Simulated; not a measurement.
Calculation for TiPd: DFT, PBE, PAW with the program's default frozen-core files, scalar-relativistic. This run: the undistorted cell.

The cell is entry 1523469 of the Crystallography Open Database, unrelaxed.

Command: `dft run input.yaml --threads 1 --pin off --max-ram 2048MiB --backend cpu --events-out ev --progress --plain --runs-dir out` It took 3.1 s on 1 thread of Arm Neoverse V1, on a shared host, peak memory 0.41 GiB.

```yaml
crystal:
  lattice:
    - [3.18, 0.0, 0.0]
    - [0.0, 3.18, 0.0]
    - [0.0, 0.0, 3.18]
  atoms:
    - { symbol: Ti, position: [0.5, 0.5, 0.5] }
    - { symbol: Pd, position: [0.0, 0.0, 0.0] }
kpoints:
  mp_grid: { grid: [9, 9, 9] }
scf:
  occupations: { method: fermi_dirac, width: 0.05 }
hamiltonian:
  xc: pbe
  pseudopotentials: { kind: paw }
output:
  forces: true
  stress: true
  eigenvalues: true
  efg: { contact_densities: true }
  populations: true
```

Output:

```
Pd: output.efg is read without spin–orbit coupling, which moves field gradients at and beside such atoms by some per cent and up to a factor of two; PAW files take it under magnetization.noncollinear and magnetization.spin_orbit
Engine: dft
Pseudopotentials: kind: paw
Pseudopotential: Ti, paw, valence charge 12, recommended cutoff 420 eV (normal), Ti.paw
Pseudopotential: Pd, paw, valence charge 18, recommended cutoff 420 eV (normal), Pd.paw
Functional definition: PBE
  parameter kappa = 0.804
  parameter beta = 0.06672455060314922
  exchange = pbe_x(kappa = kappa, mu = beta*pi^2/3)
  correlation = pbe_c(beta = beta)
Crystal: 2 atoms, lattice volume = 32.157 Å³
Basis set: ecut = 420 eV, 619 PW (Γ), exchange–correlation on 48×48×48 points (8 copies of the dense FFT grid, shifted against one another)
Bands: 19, of which v1, the nominal top of the filled ones, is band 15 counted from 1 (14 counted from 0)
Symmetry: 48 space group operations
Space group: Pm-3m (ITA 221), of the structure as read, at distance tolerance 3.2e-5 Å
k-points: 35 of 729
Non-local potential: Ti, projectors of the file, l = 0: 3, l = 1: 2, l = 2: 3, l = 3: 1
Non-local potential: Pd, projectors of the file, l = 0: 2, l = 1: 2, l = 2: 2, l = 3: 1
PAW form: soft (Blöchl's): semilocal exchange-correlation on the pseudo side does not see the compensation charge
PAW one-centre angular grid: Ti, 590 points (default); XC on 64 Gauss nodes
PAW one-centre angular grid: Pd, 590 points (default); XC on 64 Gauss nodes
Initial density: superposition of atomic densities (neutral atoms: chi_scale 0, normalization atom), corrected by the library's trained network
Initial wavefunctions: pseudopotential atomic-orbital guess
Functional: x = pbe(κ = 0.804, μ = 0.2195149727645171), c = pbe(β = 0.06672455060314922)
SCF iter   1: F=—  HF=-9473.459489 eV  |F-HF|=—  |Δ(HF+E_count)|=         —  Δρ=1.22e-3  dr2=2.92e-4  ethr=1.77e-3  ⟨swp⟩=5.1  Hψ=2719  notcnv=0
preconditioner: auto → none  [metal: Δε(μ)=0.016 eV  Ē_g=4.519 eV  σ=0.050 eV  W_gap=0.08  n_scr=6 (ndim 8)  ℏωp=24.5 eV  f_vac=0.000  D(μ)=4.19/eV (n_scr^D=80)  sad-step TF]
SCF iter   2: F=—  HF=-9473.460359 eV  |F-HF|=—  |Δ(HF+E_count)|=   8.69e-4  Δρ=6.24e-4  dr2=7.69e-5  ethr=9.75e-7  ⟨swp⟩=2.5  Hψ=1361  notcnv=0
SCF iter   3: F=—  HF=-9473.460392 eV  |F-HF|=—  |Δ(HF+E_count)|=   3.32e-5  Δρ=1.97e-4  dr2=1.16e-5  ethr=2.56e-7  ⟨swp⟩=1.9  Hψ=750  notcnv=0
SCF iter   4: F=—  HF=-9473.460390 eV  |F-HF|=—  |Δ(HF+E_count)|=   1.94e-6  Δρ=4.91e-5  dr2=4.99e-7  ethr=3.87e-8  ⟨swp⟩=2.1  Hψ=881  notcnv=0
iter 5 did not close the SCF: its close was put off for the readings that it lacked (scf_convergence_deferred on its scf_iter line)
SCF iter   5: F=-9473.460390 eV  HF=-9473.460390 eV  |F-HF|=4.20e-9  |Δ(HF+E_count)|=   2.81e-8  Δρ=1.67e-5  dr2=3.90e-8  ethr=1.66e-9  ⟨swp⟩=1.8  Hψ=764  notcnv=0
SCF iter   6: F=-9473.460390 eV  HF=-9473.460390 eV  |F-HF|=4.22e-10  |Δ(HF+E_count)|=   1.69e-8  Δρ=1.91e-6  dr2=6.41e-10  ethr=1.30e-10  ⟨swp⟩=1.9  Hψ=2117  notcnv=0
SCF 1 converged in 6 iterations: F = -9473.460390 eV  dr2 = 6.41e-10
  greatest PAW one-centre occupation: 0.999 electrons in one spin orbital (limit 2), on the Pd atom at site 1 (counted from 0), in its partial waves of l = 0
SCF converged after 6 iterations
Free energy (F): -9473.460390 eV
Harris-Foulkes:  -9473.460390 eV  (|F-HF|=4.22e-10)
Internal energy: -9473.427024 eV  (E = F + TS)
E sigma→0 (E₀):  -9473.443707 eV
Entropy (-TS):   -0.033366 eV (-16.683 meV/atom)
Fermi energy:    16.997093 eV
--- Per-component energies (eV) ---
  E_band       = -329.586909
  E_kinetic    = 785.308330
  E_local      = -2750.095973  (includes V_loc(G=0)·N_el)
  E_nonlocal   = 222.685483
  E_hartree    = 1123.005273
  E_xc         = -266.924772
  E_vxc        = -334.591371  (∫ρ·V_xc dr)
  E_paw        = -4796.650231  (= ΣΔE_a)
  E_vpaw       = -498.902758  (= ΣTr[D̂ρ^β])
  E_aug_tail   = 0.000351  (compensation charges beyond the density's cutoff)
  E_ewald      = -3790.755485
  E_smearing   = -0.033366  (= −TS)
  E_closure    = 0.000000  (closes the sum)
  Σ components = -9473.460390   (vs F -9473.460390, Δ=0.00e0)
--- Forces (eV/Å), atoms counted from 1 ---
  atom   1  Ti     0.00000000     0.00000000     0.00000000
  atom   2  Pd    -0.00000000    -0.00000000    -0.00000000
  max |Σ_I F_I| component: 5.92e-30 eV/Å
--- Stress (GPa, compression-positive) ---
       -0.605570       0.000000       0.000000
       -0.000000      -0.605570      -0.000000
        0.000000       0.000000      -0.605570
  P = ⅓ Tr σ = -0.6056 GPa (-6.056 kbar)
--- PAW observables at the nuclei: V_zz in 10²¹ V/m², potentials from the cell's mean, atoms counted from 1 ---
  atom   1  Ti V_zz =    -0.000000   η = 0.0000   by run symmetry: forbidden
            electrostatic potential = -2534.546482 V   contact ρ = 56788.513997 e/Å³
  atom   2  Pd V_zz =    +0.000000   η = 0.0000   by run symmetry: forbidden
            electrostatic potential = -7251.186858 V   contact ρ = 865690.742301 e/Å³
--- Band table (eV; the first three rows and the last of 35) ---
  k-point 0: bands = ["-68.1553", "-40.5527", "-33.8517", "-33.8517", "-33.8517", "-16.7139", "-16.7139", "-16.7139", "9.6630", "11.8609", "11.8609", "13.9446", "13.9446", "13.9446", "17.4031", "17.4031", "19.0647", "19.0647", "19.0647"]
  k-point 1: bands = ["-68.1550", "-40.5514", "-33.8563", "-33.8512", "-33.8512", "-16.7329", "-16.7130", "-16.7130", "9.8848", "11.9423", "11.9876", "13.9067", "13.9067", "13.9851", "17.2735", "17.4478", "18.7831", "18.7831", "18.9994"]
  k-point 2: bands = ["-68.1543", "-40.5481", "-33.8677", "-33.8500", "-33.8500", "-16.7806", "-16.7107", "-16.7107", "10.5094", "12.1669", "12.3314", "13.8136", "13.8136", "14.0923", "16.9270", "17.5035", "18.1988", "18.1988", "18.8299"]
  k-point 34: bands = ["-68.1486", "-40.5137", "-33.8856", "-33.8855", "-33.8855", "-16.8363", "-16.8363", "-16.8356", "12.5477", "12.6268", "12.6268", "14.6662", "14.6662", "15.1781", "15.7237", "15.7237", "19.1731", "19.1731", "23.2362"]
--- Löwdin populations: 2 sites ---
  site symbol       q [e]
     0     Ti     12.1867
     1     Pd     17.2244
  spilling = 0.019628 (of n_electrons = 30.000000)
```

populations.tsv:

```
# site	symbol	l	j	q
# orbitals = lowdin
# n_electrons = 30.000000
# spilling = 0.019628
0	Ti	0_3S	-	1.967861
0	Ti	0_4S	-	1.248024
0	Ti	1_3P	-	5.997114
0	Ti	2_3D	-	2.973741
1	Pd	0_4S	-	1.994929
1	Pd	1_4P	-	5.992666
1	Pd	2_4D	-	9.236824
```

Next run (one bond, the shortest of the undistorted cell, set to 2.423 Å), as changes to the input before:

```diff
   atoms:
-    - { symbol: Ti, position: [0.5, 0.5, 0.5] }
-    - { symbol: Pd, position: [0.0, 0.0, 0.0] }
+    - { symbol: Ti, position: [0.47, 0.47, 0.47] }
+    - { symbol: Pd, position: [0.03, 0.03, 0.03] }
 kpoints:
```

Results part of the output:

```
SCF 1 converged in 6 iterations: F = -9473.273418 eV  dr2 = 2.87e-9
  greatest PAW one-centre occupation: 0.999 electrons in one spin orbital (limit 2), on the Pd atom at site 1 (counted from 0), in its partial waves of l = 0
SCF converged after 6 iterations
Free energy (F): -9473.273418 eV
Harris-Foulkes:  -9473.273418 eV  (|F-HF|=1.00e-9)
Internal energy: -9473.242525 eV  (E = F + TS)
E sigma→0 (E₀):  -9473.257972 eV
Entropy (-TS):   -0.030893 eV (-15.447 meV/atom)
Fermi energy:    16.994920 eV
--- Per-component energies (eV) ---
  E_band       = -331.050696
  E_kinetic    = 787.043069
  E_local      = -2795.015853  (includes V_loc(G=0)·N_el)
  E_nonlocal   = 222.847884
  E_hartree    = 1144.365851
  E_xc         = -267.333953
  E_vxc        = -335.144251  (∫ρ·V_xc dr)
  E_paw        = -4797.001609  (= ΣΔE_a)
  E_vpaw       = -499.511835  (= ΣTr[D̂ρ^β])
  E_aug_tail   = 0.000355  (compensation charges beyond the density's cutoff)
  E_ewald      = -3768.148270
  E_smearing   = -0.030893  (= −TS)
  E_closure    = 0.000000  (closes the sum)
  Σ components = -9473.273418   (vs F -9473.273418, Δ=0.00e0)
--- Forces (eV/Å), atoms counted from 1 ---
  atom   1  Ti     0.73331666     0.73331666     0.73331666
  atom   2  Pd    -0.73337044    -0.73337044    -0.73337044
  max |Σ_I F_I| component: 5.38e-5 eV/Å
--- Stress (GPa, compression-positive) ---
        4.141771       1.659007       1.659007
        1.659007       4.141771       1.659007
        1.659007       1.659007       4.141771
  P = ⅓ Tr σ = 4.1418 GPa (41.418 kbar)
--- PAW observables at the nuclei: V_zz in 10²¹ V/m², potentials from the cell's mean, atoms counted from 1 ---
  atom   1  Ti V_zz =    +0.249085   η = 0.0000   by run symmetry: allowed
            electrostatic potential = -2534.703041 V   contact ρ = 56789.127837 e/Å³
  atom   2  Pd V_zz =    +3.183639   η = 0.0000   by run symmetry: allowed
            electrostatic potential = -7251.103825 V   contact ρ = 865695.552377 e/Å³
--- Band table (eV; the first three rows and the last of 85) ---
  k-point 0: bands = ["-68.2767", "-40.4419", "-34.0297", "-33.9520", "-33.9520", "-16.6398", "-16.6036", "-16.6036", "9.7055", "11.7617", "11.7617", "13.6045", "13.9348", "13.9348", "17.2841", "17.2841", "18.9483", "18.9483", "19.3030"]
  k-point 1: bands = ["-68.2765", "-40.4406", "-34.0310", "-33.9548", "-33.9516", "-16.6484", "-16.6133", "-16.6024", "9.9273", "11.8197", "11.8903", "13.5879", "13.8764", "13.9371", "17.1557", "17.3255", "18.8171", "18.8190", "19.1499"]
  k-point 2: bands = ["-68.2758", "-40.4374", "-34.0347", "-33.9613", "-33.9504", "-16.6875", "-16.6201", "-16.5995", "10.5496", "11.9782", "12.2434", "13.5356", "13.7200", "13.9558", "16.8853", "17.3666", "18.3729", "18.4725", "18.9913"]
  k-point 84: bands = ["-68.2699", "-40.4018", "-34.0658", "-33.9865", "-33.9865", "-16.7631", "-16.7258", "-16.7254", "12.4804", "12.5490", "12.5899", "14.5482", "14.6112", "15.2463", "15.7172", "15.7497", "19.1993", "19.2423", "22.8908"]
--- Löwdin populations: 2 sites ---
  site symbol       q [e]
     0     Ti     12.2176
     1     Pd     17.1907
  spilling = 0.019723 (of n_electrons = 30.000000)
```

Next run (one bond, the shortest of the undistorted cell, set to 1.928 Å), as changes to the input before:

```diff
   atoms:
-    - { symbol: Ti, position: [0.47, 0.47, 0.47] }
-    - { symbol: Pd, position: [0.03, 0.03, 0.03] }
+    - { symbol: Ti, position: [0.425, 0.425, 0.425] }
+    - { symbol: Pd, position: [0.075, 0.075, 0.075] }
 kpoints:
```

Command: `dft run input.yaml --threads 1 --pin off --max-ram 2048MiB --backend cpu --events-out ev --progress --plain --runs-dir out` It took 7.5 s on 1 thread of Arm Neoverse V1, with other jobs on the host, peak memory 0.44 GiB.

Results part of the output:

```
the search or the solves at the SCF's close seem to have found levels that the self-consistency loop had missed (the run counts 1). By its estimate they hold under 1e-12 electrons; where the run keeps them, the occupations were computed again with them
SCF 1 converged in 7 iterations: F = -9471.292278 eV  dr2 = 3.84e-9
  greatest PAW one-centre occupation: 0.999 electrons in one spin orbital (limit 2), on the Pd atom at site 1 (counted from 0), in its partial waves of l = 0
SCF converged after 7 iterations
Free energy (F): -9471.292278 eV
Harris-Foulkes:  -9471.292278 eV  (|F-HF|=1.46e-9)
Internal energy: -9471.269777 eV  (E = F + TS)
E sigma→0 (E₀):  -9471.281028 eV
Entropy (-TS):   -0.022500 eV (-11.250 meV/atom)
Fermi energy:    17.110997 eV
--- Per-component energies (eV) ---
  E_band       = -345.640833
  E_kinetic    = 796.635542
  E_local      = -3059.229341  (includes V_loc(G=0)·N_el)
  E_nonlocal   = 224.771429
  E_hartree    = 1266.728753
  E_xc         = -269.147946
  E_vxc        = -337.609772  (∫ρ·V_xc dr)
  E_paw        = -4799.666613  (= ΣΔE_a)
  E_vpaw       = -503.669606  (= ΣTr[D̂ρ^β])
  E_aug_tail   = 0.000356  (compensation charges beyond the density's cutoff)
  E_ewald      = -3631.361958
  E_smearing   = -0.022500  (= −TS)
  E_closure    = 0.000000  (closes the sum)
  Σ components = -9471.292278   (vs F -9471.292278, Δ=0.00e0)
--- Forces (eV/Å), atoms counted from 1 ---
  atom   1  Ti     5.35042765     5.35042765     5.35042765
  atom   2  Pd    -5.35038118    -5.35038118    -5.35038118
  max |Σ_I F_I| component: 4.65e-5 eV/Å
--- Stress (GPa, compression-positive) ---
       37.243291      23.048876      23.048876
       23.048876      37.243291      23.048876
       23.048876      23.048876      37.243291
  P = ⅓ Tr σ = 37.2433 GPa (372.433 kbar)
--- PAW observables at the nuclei: V_zz in 10²¹ V/m², potentials from the cell's mean, atoms counted from 1 ---
  atom   1  Ti V_zz =    +3.140257   η = 0.0000   by run symmetry: allowed
            electrostatic potential = -2535.317066 V   contact ρ = 56790.955836 e/Å³
  atom   2  Pd V_zz =   +24.573944   η = 0.0000   by run symmetry: allowed
            electrostatic potential = -7250.576266 V   contact ρ = 865709.223127 e/Å³
--- Band table (eV; the first three rows and the last of 85) ---
  k-point 0: bands = ["-69.1518", "-40.3161", "-35.2105", "-34.6888", "-34.6888", "-16.5759", "-16.3300", "-16.3300", "9.8191", "10.8333", "10.8333", "12.1806", "13.1560", "13.1560", "17.0660", "17.0660", "19.0108", "19.0108", "20.6495"]
  k-point 1: bands = ["-69.1515", "-40.3156", "-35.2113", "-34.6919", "-34.6883", "-16.5817", "-16.3410", "-16.3280", "10.0266", "10.8197", "10.9632", "12.1932", "13.0256", "13.1696", "17.0447", "17.1270", "18.9850", "19.0903", "20.4930"]
  k-point 2: bands = ["-69.1506", "-40.3143", "-35.2132", "-34.6998", "-34.6873", "-16.5993", "-16.3655", "-16.3230", "10.5665", "10.7833", "11.3438", "12.2595", "12.7281", "13.2021", "16.9159", "17.2774", "18.8519", "19.2423", "20.2207"]
  k-point 84: bands = ["-69.1439", "-40.2831", "-35.2512", "-34.7286", "-34.7282", "-16.6744", "-16.4389", "-16.4389", "11.8841", "11.9211", "12.1893", "13.3958", "13.4074", "15.6184", "15.8936", "16.0403", "19.3714", "19.4843", "21.3641"]
--- Löwdin populations: 2 sites ---
  site symbol       q [e]
     0     Ti     12.3704
     1     Pd     16.9501
  spilling = 0.022649 (of n_electrons = 30.000000)
```

Next run (one bond, the shortest of the undistorted cell, set to 1.763 Å), as changes to the input before:

```diff
   atoms:
-    - { symbol: Ti, position: [0.425, 0.425, 0.425] }
-    - { symbol: Pd, position: [0.075, 0.075, 0.075] }
+    - { symbol: Ti, position: [0.41, 0.41, 0.41] }
+    - { symbol: Pd, position: [0.09, 0.09, 0.09] }
 kpoints:
```

Results part of the output:

```
SCF 1 converged in 6 iterations: F = -9469.139970 eV  dr2 = 7.31e-8
  greatest PAW one-centre occupation: 1.000 electrons in one spin orbital (limit 2), on the Ti atom at site 0 (counted from 0), in its partial waves of l = 1
SCF converged after 6 iterations
Free energy (F): -9469.139970 eV
Harris-Foulkes:  -9469.139970 eV  (|F-HF|=3.52e-8)
Internal energy: -9469.122548 eV  (E = F + TS)
E sigma→0 (E₀):  -9469.131259 eV
Entropy (-TS):   -0.017422 eV (-8.711 meV/atom)
Fermi energy:    17.258672 eV
--- Per-component energies (eV) ---
  E_band       = -357.398238
  E_kinetic    = 802.181875
  E_local      = -3221.637282  (includes V_loc(G=0)·N_el)
  E_nonlocal   = 227.403450
  E_hartree    = 1340.078906
  E_xc         = -269.723109
  E_vxc        = -338.410567  (∫ρ·V_xc dr)
  E_paw        = -4802.115435  (= ΣΔE_a)
  E_vpaw       = -507.106684  (= ΣTr[D̂ρ^β])
  E_aug_tail   = 0.000340  (compensation charges beyond the density's cutoff)
  E_ewald      = -3545.311292
  E_smearing   = -0.017422  (= −TS)
  E_closure    = 0.000000  (closes the sum)
  Σ components = -9469.139970   (vs F -9469.139970, Δ=0.00e0)
--- Forces (eV/Å), atoms counted from 1 ---
  atom   1  Ti    10.22065354    10.22065354    10.22065354
  atom   2  Pd   -10.22032672   -10.22032672   -10.22032672
  max |Σ_I F_I| component: 3.27e-4 eV/Å
--- Stress (GPa, compression-positive) ---
       63.146220      43.247403      43.247403
       43.247403      63.146220      43.247403
       43.247403      43.247403      63.146220
  P = ⅓ Tr σ = 63.1462 GPa (631.462 kbar)
--- PAW observables at the nuclei: V_zz in 10²¹ V/m², potentials from the cell's mean, atoms counted from 1 ---
  atom   1  Ti V_zz =    +6.274925   η = 0.0000   by run symmetry: allowed
            electrostatic potential = -2535.622345 V   contact ρ = 56790.530073 e/Å³
  atom   2  Pd V_zz =   +33.641411   η = 0.0000   by run symmetry: allowed
            electrostatic potential = -7250.252611 V   contact ρ = 865704.687729 e/Å³
--- Band table (eV; the first three rows and the last of 85) ---
  k-point 0: bands = ["-69.8301", "-40.7410", "-35.8371", "-35.2476", "-35.2476", "-16.6013", "-16.2673", "-16.2673", "9.5765", "10.0832", "10.0832", "11.8985", "12.4734", "12.4734", "17.1218", "17.1218", "19.3727", "19.3727", "21.4739"]
  k-point 1: bands = ["-69.8297", "-40.7416", "-35.8372", "-35.2507", "-35.2472", "-16.6060", "-16.2765", "-16.2652", "9.7290", "10.0518", "10.2254", "11.9392", "12.3527", "12.5160", "17.0719", "17.2396", "19.3339", "19.4551", "21.3101"]
  k-point 2: bands = ["-69.8289", "-40.7433", "-35.8369", "-35.2589", "-35.2461", "-16.6196", "-16.2978", "-16.2598", "9.9702", "10.0829", "10.6418", "12.0811", "12.1016", "12.6436", "16.8646", "17.5000", "19.1552", "19.6611", "21.0058"]
  k-point 84: bands = ["-69.8217", "-40.7339", "-35.8567", "-35.2915", "-35.2907", "-16.6677", "-16.3566", "-16.3565", "11.3144", "11.3468", "11.6643", "12.4556", "12.4658", "15.8308", "16.0511", "16.3557", "19.6729", "19.7270", "21.5361"]
--- Löwdin populations: 2 sites ---
  site symbol       q [e]
     0     Ti     12.4668
     1     Pd     16.7888
  spilling = 0.024815 (of n_electrons = 30.000000)
```

Next run (one bond, the shortest of the undistorted cell, set to 1.597 Å), as changes to the input before:

```diff
   atoms:
-    - { symbol: Ti, position: [0.41, 0.41, 0.41] }
-    - { symbol: Pd, position: [0.09, 0.09, 0.09] }
+    - { symbol: Ti, position: [0.395, 0.395, 0.395] }
+    - { symbol: Pd, position: [0.105, 0.105, 0.105] }
 kpoints:
   populations: true
+  write_density: true
+  write_potential: true
+  elf: true
+  volumetric_format: npy
```

Results part of the output:

```
SCF 1 converged in 7 iterations: F = -9464.916852 eV  dr2 = 1.73e-8
  greatest PAW one-centre occupation: 1.008 electrons in one spin orbital (limit 2), on the Ti atom at site 0 (counted from 0), in its partial waves of l = 1
SCF converged after 7 iterations
Free energy (F): -9464.916852 eV
Harris-Foulkes:  -9464.916852 eV  (|F-HF|=1.11e-8)
Internal energy: -9464.903098 eV  (E = F + TS)
E sigma→0 (E₀):  -9464.909975 eV
Entropy (-TS):   -0.013755 eV (-6.877 meV/atom)
Fermi energy:    17.448901 eV
--- Per-component energies (eV) ---
  E_band       = -375.944082
  E_kinetic    = 809.061043
  E_local      = -3438.564126  (includes V_loc(G=0)·N_el)
  E_nonlocal   = 232.820810
  E_hartree    = 1436.432387
  E_xc         = -269.979273
  E_vxc        = -338.793461  (∫ρ·V_xc dr)
  E_paw        = -4806.590091  (= ΣΔE_a)
  E_vpaw       = -513.340481  (= ΣTr[D̂ρ^β])
  E_aug_tail   = 0.000357  (compensation charges beyond the density's cutoff)
  E_ewald      = -3428.084204
  E_smearing   = -0.013755  (= −TS)
  E_closure    = 0.000000  (closes the sum)
  Σ components = -9464.916852   (vs F -9464.916852, Δ=0.00e0)
--- Forces (eV/Å), atoms counted from 1 ---
  atom   1  Ti    20.82924483    20.82924483    20.82924483
  atom   2  Pd   -20.82915029   -20.82915029   -20.82915029
  max |Σ_I F_I| component: 9.45e-5 eV/Å
--- Stress (GPa, compression-positive) ---
      111.791094      85.815143      85.815143
       85.815143     111.791094      85.815143
       85.815143      85.815143     111.791094
  P = ⅓ Tr σ = 111.7911 GPa (1117.911 kbar)
--- PAW observables at the nuclei: V_zz in 10²¹ V/m², potentials from the cell's mean, atoms counted from 1 ---
  atom   1  Ti V_zz =    +9.012696   η = 0.0000   by run symmetry: allowed
            electrostatic potential = -2536.026811 V   contact ρ = 56788.520678 e/Å³
  atom   2  Pd V_zz =   +33.264316   η = 0.0000   by run symmetry: allowed
            electrostatic potential = -7249.862224 V   contact ρ = 865700.013220 e/Å³
--- Band table (eV; the first three rows and the last of 85) ---
  k-point 0: bands = ["-70.9584", "-42.3361", "-36.1379", "-36.1379", "-36.1088", "-16.4466", "-16.3308", "-16.3308", "8.9166", "9.0165", "9.0165", "11.5092", "11.5092", "11.9952", "17.2623", "17.2623", "19.8959", "19.8959", "22.5606"]
  k-point 1: bands = ["-70.9581", "-42.3383", "-36.1578", "-36.1375", "-36.0909", "-16.4503", "-16.3355", "-16.3288", "8.8972", "8.9766", "9.2681", "11.4106", "11.5512", "12.0870", "17.1956", "17.4074", "19.8064", "19.9747", "22.3850"]
  k-point 2: bands = ["-70.9573", "-42.3437", "-36.1831", "-36.1364", "-36.0706", "-16.4631", "-16.3441", "-16.3238", "8.8754", "9.0642", "9.6869", "11.1843", "11.6805", "12.3979", "16.9406", "17.7346", "19.4801", "20.1996", "22.0467"]
  k-point 84: bands = ["-70.9501", "-42.3724", "-36.1931", "-36.1870", "-36.0756", "-16.4685", "-16.3801", "-16.3784", "10.1283", "10.2093", "10.7788", "11.3478", "11.3581", "16.0927", "16.2846", "16.8445", "20.0821", "20.1018", "22.1158"]
--- Löwdin populations: 2 sites ---
  site symbol       q [e]
     0     Ti     12.5815
     1     Pd     16.5557
  spilling = 0.028761 (of n_electrons = 30.000000)
```
